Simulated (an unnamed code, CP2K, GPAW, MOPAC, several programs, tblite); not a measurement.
# WO3 from cheap methods to r2SCAN, part 2 of 2

Aim: run WO3 through methods of unlike cost and see what each gets.

Several programs; a static lattice, no spin polarisation. Earlier steps stand in the parts before.

### Step 6. GLLB-SC (model potential, GPAW 26.7.0)

GLLB-SC adds a derivative discontinuity to the Kohn-Sham gap; it has no energy to relax with.

run.py reads:

```python
import json
from ase import Atoms
from gpaw import GPAW, PW, FermiDirac

atoms = Atoms(['W', 'O', 'O', 'O'],
              cell=[[3.79643021, 0.0, 0.0], [0.0, 3.79643021, 0.0], [0.0, 0.0, 3.79643021]],
              scaled_positions=[[0.0, 0.0, 0.0], [0.0, 0.0, 0.5], [0.0, 0.5, 0.0], [0.5, 0.0, 0.0]],
              pbc=True)
calc = GPAW(mode=PW(400), xc='GLLBSC', kpts={'size': (4, 4, 4), 'gamma': True},
            occupations=FermiDirac(0.02), maxiter=100, legacy_gpaw=True, txt='gpaw.txt')
atoms.calc = calc
res = {'energy': atoms.get_potential_energy(force_consistent=True)}
res['electrons'] = calc.get_number_of_electrons()
res['k'] = calc.get_ibz_k_points().tolist()
res['levels'] = [calc.get_eigenvalues(kpt=i).tolist() for i in range(len(res['k']))]
points = [[0.0, 0.0, 0.0], [0.0, 0.5, 0.0], [0.5, 0.5, 0.0], [0.5, 0.5, 0.5]]
bands = calc.fixed_density(kpts=points, symmetry='off', nbands=round(res['electrons']) // 2 + 6, convergence={'bands': -2}, txt='bands.txt')
res['points'] = [bands.get_eigenvalues(kpt=i).tolist() for i in range(len(points))]
homo, lumo = bands.get_homo_lumo()
potential = calc.hamiltonian.xc.response.calculate_discontinuity_potential(homo, lumo)
res['discontinuity'] = bands.hamiltonian.xc.response.calculate_discontinuity(potential)
json.dump(res, open('results.json', 'w'))
print('free energy (eV):', round(res['energy'], 5))
```

On the command line:

```
$ python run.py
```

Log (excerpt; [...] marks lines left out):

```text
[...]
  mode: {ecut: 400.0,
[...]
    cutoffs:
[...]
  Cutoff energy: 400.000 eV
[...]
  Total Charge: 0.000000
[...]
Number of atoms: 4
[...]
Number of bands in calculation: 24
Number of valence electrons: 32
[...]
iter:   1   -43.951249
[...]
iter:  17   -30.858285c  -8.00c -4.46c
Converged after 17 iterations.
Dipole moment: (0.000000, -0.000000, -0.000000) |e|*Ang
Energy contributions relative to reference atoms: (reference = -444745.688016)
Kinetic:         +1.876897
Potential:       -4.318156
External:        +0.000000
XC:             -28.320476
Entropy (-ST):   -0.000000
Local:           -0.096550
SIC:             +0.000000
--------------------------
Free energy:    -30.858285
Extrapolated:   -30.858285
GLLBSC response reference energy: 0.61785 eV (from HOMO)
[...]
 Kpt  Band  Eigenvalues  Occupancy
  0    14     -0.42588    2.00000
  0    15     -0.42588    2.00000
  0    16      2.15698    0.00000
  0    17      2.15698    0.00000
  1    14     -0.43705    2.00000
  1    15     -0.43705    2.00000
  1    16      2.18407    0.00000
  1    17      3.89815    0.00000
Fermi level: 1.68195
Gap: 1.539 eV
Transition (v -> c):
  (s=0, k=9, n=15, [0.50, 0.50, 0.50]) -> (s=0, k=0, n=16, [0.00, 0.00, 0.00])
Direct/indirect transitions are different
Direct gap: 2.583 eV
Transition at: (s=0, k=0, n=15, [0.00, 0.00, 0.00])
free energy (eV): -30.85829
```

Kohn-Sham gap 1.54 eV; with the derivative discontinuity of 0.43 eV the gap is 1.97 eV.

### Step 7. PBE (plane waves, the unnamed code)

input.yaml reads:

```yaml
crystal:
  lattice:
    - [3.796430211, 0.0, 0.0]
    - [0.0, 3.796430211, 0.0]
    - [0.0, 0.0, 3.796430211]
  atoms:
    - { symbol: W, position: [0.0, 0.0, 0.0] }
    - { symbol: O, position: [0.0, 0.0, 0.5] }
    - { symbol: O, position: [0.0, 0.5, 0.0] }
    - { symbol: O, position: [0.5, 0.0, 0.0] }
kpoints:
  mp_grid: { grid: [6, 6, 6] }
  band_path:
    path: [[0.0, 0.0, 0.0], [0.0, 0.5, 0.0], [0.5, 0.5, 0.0], [0.5, 0.5, 0.5]]
    npoints: 1
hamiltonian:
  xc: pbe
scf:
  occupations: { method: fixed }
  n_extra_bands: 5
output:
  forces: true
  stress: true
  eigenvalues: true
```

On the command line:

```
$ dft run input.yaml --threads 2 --pin off --max-ram 2764MiB --backend cpu --events-out ev --progress --plain --runs-dir out
```

Log:

```text
Warning: RAYON_NUM_THREADS=2 ignored (pool sized by the plan → 2); use --threads N
scf.n_extra_bands = 5 over 16 filled bands (N_el = 32.0): the run solves 21 bands
Engine: dft, aarch64-unknown-linux-gnu
[... 4 set-up lines as earlier in the session ...]
  parameter kappa = 0.804
  parameter beta = 0.06672455060314922
  exchange = pbe_x(kappa = kappa, mu = beta*pi^2/3)
  correlation = pbe_c(beta = beta)
Crystal: 4 atoms, lattice volume = 54.718 Å³
Basis set: ecut = 420 eV, 1045 PW (Γ), exchange–correlation on 54×54×54 points (8 copies of the dense FFT grid, shifted against one another)
Bands: 21, of which v1, the nominal top of the filled ones, is band 16 counted from 1 (15 counted from 0)
[... 1 set-up line as earlier in the session ...]
Space group: Pm-3m (ITA 221), of the structure as read, at distance tolerance 3.8e-5 Å
k-points: 20 of 216
Non-local potential: W, projectors of the file, l = 0: 3, l = 1: 2, l = 2: 2, l = 3: 1
Non-local potential: O, projectors of the file, l = 0: 2, l = 1: 2, l = 2: 1
PAW form: soft (Blöchl's): semilocal exchange-correlation on the pseudo side does not see the compensation charge
PAW one-centre angular grid: W, 590 points (default); XC on 64 Gauss nodes
PAW one-centre angular grid: O, 110 points (default); XC on 64 Gauss nodes
Initial density: superposition of atomic densities (neutral atoms: chi_scale 0, normalization atom), corrected by the library's trained network
Initial wavefunctions: pseudopotential atomic-orbital guess
Functional: x = pbe(κ = 0.804, μ = 0.2195149727645171), c = pbe(β = 0.06672455060314922)
SCF iter   1: F=—  HF=-12088.237038 eV  |F-HF|=—  |Δ(HF+E_count)|=         —  Δρ=3.38e-3  dr2=1.59e-3  ethr=1.77e-3  ⟨swp⟩=4.5  Hψ=1803  notcnv=0  defer=51
preconditioner: auto → Resta (q_TF=auto, 2.495 Å⁻¹)  ε∞=5.0  [insulator: Δε(μ)=0.673 eV  Ē_g=12.345 eV  n_scr=18 (ndim 8)  ℏωp=24.6 eV  f_vac=0.201  ε∞_Penn≈5.0]
SCF iter   2: F=—  HF=-12088.237097 eV  |F-HF|=—  |Δ(HF+E_count)|=   5.88e-5  Δρ=1.71e-3  dr2=3.53e-4  ethr=4.97e-6  ⟨swp⟩=2.0  Hψ=913  notcnv=0  defer=53
SCF iter   3: F=—  HF=-12088.237035 eV  |F-HF|=—  |Δ(HF+E_count)|=   6.21e-5  Δρ=7.09e-4  dr2=1.14e-4  ethr=1.10e-6  ⟨swp⟩=2.0  Hψ=619  notcnv=0  defer=53
SCF iter   4: F=—  HF=-12088.237023 eV  |F-HF|=—  |Δ(HF+E_count)|=   1.14e-5  Δρ=6.22e-5  dr2=1.25e-6  ethr=3.55e-7  ⟨swp⟩=2.5  Hψ=606  notcnv=0  defer=34
SCF iter   5: F=—  HF=-12088.235973 eV  |F-HF|=—  |Δ(HF+E_count)|=   1.05e-3  Δρ=3.69e-5  dr2=3.60e-7  ethr=3.90e-9  ⟨swp⟩=2.9  Hψ=749  notcnv=0  defer=27
SCF iter   6: F=-12088.235973 eV  HF=-12088.235973 eV  |F-HF|=5.33e-9  |Δ(HF+E_count)|=   5.43e-8  Δρ=1.04e-5  dr2=3.05e-8  ethr=3.13e-10  ⟨swp⟩=9.1  Hψ=2073  notcnv=0
SCF 1 converged in 6 iterations: F = -12088.235973 eV  dr2 = 3.05e-8
NSCF: frozen V_eff on 4 k-points
SCF converged after 6 iterations
Free energy (F): -12088.235973 eV
Harris-Foulkes:  -12088.235973 eV  (|F-HF|=5.33e-9)
Internal energy: -12088.235973 eV  (E = F + TS)
E sigma→0 (E₀):  -12088.235973 eV
Fermi energy:    6.181394 eV
--- Per-component energies (eV) ---
  E_band       = -347.081987
  E_kinetic    = 971.591976
  E_local      = -2715.148689  (includes V_loc(G=0)·N_el)
  E_nonlocal   = 140.951058
  E_hartree    = 1001.763708
  E_xc         = -485.614178
  E_vxc        = -517.424493  (∫ρ·V_xc dr)
  E_paw        = -9035.690445  (= ΣΔE_a)
  E_vpaw       = -230.594150  (= ΣTr[D̂ρ^β])
  E_aug_tail   = 0.007476  (compensation charges beyond the density's cutoff)
  E_ewald      = -1966.096879
  E_smearing   = -0.000000  (= −TS)
  E_closure    = -0.000000  (closes the sum)
  Σ components = -12088.235973   (vs F -12088.235973, Δ=0.00e0)
--- Forces (eV/Å), atoms counted from 1 ---
  atom   1  W     -0.00000000     0.00000000    -0.00000000
  atom   2  O      0.00000000     0.00000000     0.00000000
  atom   3  O      0.00000000    -0.00000000    -0.00000000
  atom   4  O     -0.00000000    -0.00000000    -0.00000000
  max |Σ_I F_I| component: 1.37e-29 eV/Å
--- Stress (GPa, compression-positive) ---
        5.740300       0.000000      -0.000000
       -0.000000       5.740300       0.000000
        0.000000       0.000000       5.740300
  P = ⅓ Tr σ = 5.7403 GPa (57.403 kbar)
--- Band table (eV; the first three rows and the last of 20) ---
  k-point 0: bands = ["-68.5734", "-32.7919", "-32.7919", "-32.7919", "-12.2881", "-11.4974", "-11.4974", "3.0969", "3.0969", "3.0969", "5.0015", "5.0015", "5.0015", "5.1457", "5.1457", "5.1457", "6.8347", "6.8347", "6.8347", "11.8966", "11.8966"]
  k-point 1: bands = ["-68.5733", "-32.8112", "-32.7909", "-32.7909", "-12.1681", "-11.4919", "-11.2856", "2.1799", "3.0417", "3.0417", "4.2736", "4.2736", "4.4356", "4.9243", "5.1031", "5.1031", "6.8484", "7.9943", "7.9943", "11.8998", "13.0548"]
  k-point 2: bands = ["-68.5732", "-32.8493", "-32.7890", "-32.7890", "-12.0357", "-11.4810", "-10.6539", "0.1494", "2.8000", "2.8000", "3.6474", "3.6474", "3.8874", "4.7760", "5.1111", "5.1111", "6.8760", "9.6039", "9.6039", "11.9062", "14.1896"]
  k-point 19: bands = ["-68.5727", "-32.8597", "-32.8597", "-32.8597", "-10.1622", "-10.1622", "-10.1622", "-0.9863", "-0.9863", "-0.3933", "0.7644", "0.7644", "0.7644", "6.1814", "6.1814", "6.1814", "11.7547", "11.7547", "11.7547", "15.3483", "18.8887"]
```

Wall time 1.1 s (2 threads of Arm Neoverse V1, shared host); peak memory 0.29 GiB.

Gap 0.65 eV; pressure 5.7 GPa.

An earlier relaxation at this level, not shown, gives 14.00 Å³ an atom.

Further single points at scaled volumes (its own cell, shape and fractional coordinates held; logs not shown):

| volume (Å³/atom) | energy (meV/atom, from the lowest) |
| --- | --- |
| 13.16 | 41.1 |
| 13.58 | 9.8 |
| 14.00 | 0.0 |
| 14.42 | 8.7 |
| 14.84 | 32.9 |

A third-order Birch-Murnaghan fit gives V₀ = 14.00 Å³ an atom and B₀ = 233 GPa, with shape and fractional coordinates held.

### Step 8. r2SCAN (plane waves, the unnamed code)

Edit input.yaml of step 7 so:

```diff
@@ -16,3 +16,3 @@
 hamiltonian:
-  xc: pbe
+  xc: r2scan
 scf:
```

On the command line:

```
$ dft run input.yaml --threads 2 --pin off --max-ram 2764MiB --backend cpu --events-out ev --progress --plain --runs-dir out
```

Log (excerpt; [...] marks lines left out):

```text
Warning: RAYON_NUM_THREADS=2 ignored (pool sized by the plan → 2); use --threads N
scf.n_extra_bands = 5 over 16 filled bands (N_el = 32.0): the run solves 21 bands
[...]
[... 1 set-up line as earlier in the session ...]
Pseudopotential: W, paw, valence charge 14, recommended cutoff 500 eV (meta_gga), W.paw
Pseudopotential: O, paw, valence charge 6, recommended cutoff 500 eV (meta_gga), O.paw
Functional definition: r2SCAN
[...]
Crystal: 4 atoms, lattice volume = 54.718 Å³
Basis set: ecut = 500 eV, 1357 PW (Γ), exchange–correlation on 120×120×120 points (64 copies of the dense FFT grid, shifted against one another)
Bands: 21, of which v1, the nominal top of the filled ones, is band 16 counted from 1 (15 counted from 0)
[... 2 set-up lines as earlier in the session ...]
k-points: 20 of 216
[...]
NSCF: frozen V_eff on 4 k-points
SCF converged after 7 iterations
Free energy (F): -12104.317822 eV
[...]
E sigma→0 (E₀):  -12104.317822 eV
Fermi energy:    5.775045 eV
[...]
--- Forces (eV/Å), atoms counted from 1 ---
  atom   1  W     -0.00000000     0.00000000     0.00000000
  atom   2  O      0.00000000     0.00000000    -0.00000000
  atom   3  O      0.00000000     0.00000000     0.00000000
  atom   4  O      0.00000000    -0.00000000    -0.00000000
[...]
--- Stress (GPa, compression-positive) ---
       -0.013012      -0.000000       0.000000
        0.000000      -0.013012       0.000000
        0.000000       0.000000      -0.013012
  P = ⅓ Tr σ = -0.0130 GPa (-0.130 kbar)
--- Band table (eV; the first three rows and the last of 20) ---
  k-point 0: bands = ["-70.9864", "-34.4850", "-34.4850", "-34.4850", "-13.7275", "-12.9721", "-12.9721", "2.5879", "2.5879", "2.5879", "4.5522", "4.5522", "4.5522", "4.6869", "4.6869", "4.6869", "6.7088", "6.7088", "6.7088", "11.7199", "11.7199"]
[...]
```

Wall time 2.6 s (2 threads of Arm Neoverse V1, shared host); peak memory 0.42 GiB.

Gap 0.93 eV; pressure 0.0 GPa.

An earlier relaxation at this level, not shown, gives 13.68 Å³ an atom.

Further single points at scaled volumes (its own cell, shape and fractional coordinates held; logs not shown):

| volume (Å³/atom) | energy (meV/atom, from the lowest) |
| --- | --- |
| 12.86 | 43.9 |
| 13.27 | 10.4 |
| 13.68 | 0.0 |
| 14.09 | 9.4 |
| 14.50 | 35.4 |

A third-order Birch-Murnaghan fit gives V₀ = 13.68 Å³ an atom and B₀ = 256 GPa, with shape and fractional coordinates held.

### Step 9. All methods side by side

Run the same way but not shown above: PM7, GFN1-xTB (tblite), PBE/single-zeta, PBE/SZV.

Gap and time are those of the single point on the reference cell; the volume comes from each method's relaxation, or else from its energy curve; the modulus is at fixed shape. Times are rough (shared host). GLLB-SC's gap includes its derivative discontinuity.

| method | kind | gap (eV) | volume (Å³/atom) | B₀ (GPa) | atoms computed | CPU time |
| --- | --- | --- | --- | --- | --- | --- |
| PM6 | semi-empirical | 6.56 | – | – | 108 | – |
| PM7 | semi-empirical | 10.79 | 14.59 | 327 | 108 | – |
| GFN1-xTB (tblite) | tight binding | 1.34 | 13.54 | 154 | 108 | – |
| GFN2-xTB (tblite) | tight binding | 0.88 | 15.08 | 55 | 108 | – |
| PBE/DZVP | small basis | 0.51 | 13.80 | 234 | 4 | – |
| PBE/single-zeta | small basis | 0.02 | – | – | 4 | – |
| PBE/SZV | small basis | 0.00 | 14.57 | 209 | 4 | – |
| coarse PBE | low cutoff and mesh | 0.67 | – | – | 4 | 0.85 s |
| GLLB-SC | model potential | 1.97 | – | – | 4 | – |
| PBE | plane waves | 0.65 | 14.00 | 233 | 4 | 1.9 s |
| r2SCAN | plane waves | 0.93 | 13.68 | 256 | 4 | 4.9 s |

### Step 10. Results

What follows sums up all 2 parts.

| quantity | value |
| --- | --- |
| r2SCAN | gap 0.93 eV, 13.68 Å³/atom, B₀ 256 GPa |
| gap: nearest and farthest of the other methods | GFN2-xTB (tblite) (-0.05 eV), PM7 (+9.85 eV) |
| volume: nearest and farthest of the other methods | GFN1-xTB (tblite), PBE/DZVP (about 1.0 % off); GFN2-xTB (tblite) (+10.2 %) |
| bulk modulus: nearest and farthest of the other methods | PBE/DZVP (-9 %), GFN2-xTB (tblite) (-78 %) |

Among the 9 methods compared for the gap (full PBE left aside), GFN2-xTB (tblite) is nearest to r2SCAN and PM7 farthest. For the volume (full PBE left aside), GFN1-xTB (tblite), PBE/DZVP tie for nearest to r2SCAN; GFN2-xTB (tblite) is farthest. Among the 5 methods compared for the bulk modulus (full PBE left aside), PBE/DZVP is nearest to r2SCAN and GFN2-xTB (tblite) farthest. A minimal basis or a coarse cutoff and mesh shifts results by its own error, so closeness to r2SCAN can be chance. Cluster runs see only the k-points that fold onto the zone centre, so their gaps can miss the band edges. GLLB-SC is compared with its derivative discontinuity added. No volume is given for PM6, PBE/single-zeta, coarse PBE, which can hide a larger miss. Overlaps count as a gap of zero in the misses; they are PBE/SZV -0.21 eV. PBE/SZV disagrees with r2SCAN even on whether there is a gap. r2SCAN is a yardstick, not the truth: it usually gives gaps below the measured ones. Spin-orbit coupling is left out throughout.
